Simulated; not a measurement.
# TiSe2 under changes of volume

One of the cells (21.671 Å³/atom); the others are scaled copies at fixed shape and fractional positions:

```
Se Ti
1.0
     3.53600    0.00000    0.00000
    -1.76800    3.06227    0.00000
     0.00000    0.00000    6.00400
Se Ti
2 1
Cartesian
  1.7680 1.0208 4.4718
  0.0000 2.0415 1.5322
  0.0000 0.0000 0.0000
```

| Quantity | Value |
| --- | --- |
| Program | unnamed code |
| Functional | PBE |
| Potentials or basis | all-electron LAPW, scalar-relativistic |
| Cutoff | 270 eV (chosen from the basis error) |
| Basis error allowed | 0.001 eV/atom |
| k mesh | 9 × 9 × 5 |
| Occupations | fermi-dirac, width 0.05 eV |
| Spin | no spin polarisation |

| volume (Å³/atom) | energy over the lowest point (meV/atom) | pressure (GPa) | largest force (eV/Å) |
| --- | --- | --- | --- |
| 20.371 | ? | ? | ? |
| 20.804 | 19.28 | 5.2 | 0.504 |
| 21.237 | 7.88 | 3.2 | 0.280 |
| 21.671 | 1.62 | 1.5 | 0.072 |
| 22.104 | 0.00 | -0.2 | 0.122 |
| 22.538 | 2.54 | -1.6 | 0.303 |
| 22.971 | 8.84 | -3.0 | 0.471 |

Task: What does the run at 20.371 Å³/atom give?

Result: Energy over the lowest point 36.35 meV/atom; pressure 7.4 GPa; largest force 0.744 eV/Å.

Worked out: A Birch-Murnaghan fit of order 3 (a polynomial in V^(-2/3)) to the other rows has its minimum at 22.05 Å³/atom with B0 = V·E''(V) = 79 GPa and B' = 4.4 at fixed shape and positions, which overstates the stiffness. It gives 36.39 meV/atom at 20.371 Å³/atom, against the run's 36.35, and -dE/dV = 7.5 GPa, against 7.4.

Energies are extrapolated to zero smearing.

Caveats: this functional lacks dispersion, which binds the layers, so the pressure and a relaxed spacing across them are unreliable.

Timing: 7 timed runs behind this (PBE single point; inputs of 3 atoms) needed 15 to 17 s of wall time each (median 16 s), on 2 threads of Intel Xeon Platinum 8259CL (Skylake/Cascade Lake). Launch command: `dft run input.yaml --threads 2 --pin off --max-ram 6144MiB --backend cpu --events-out ev --progress --plain --runs-dir out`. The hosts were shared with other jobs. The program was a development build.
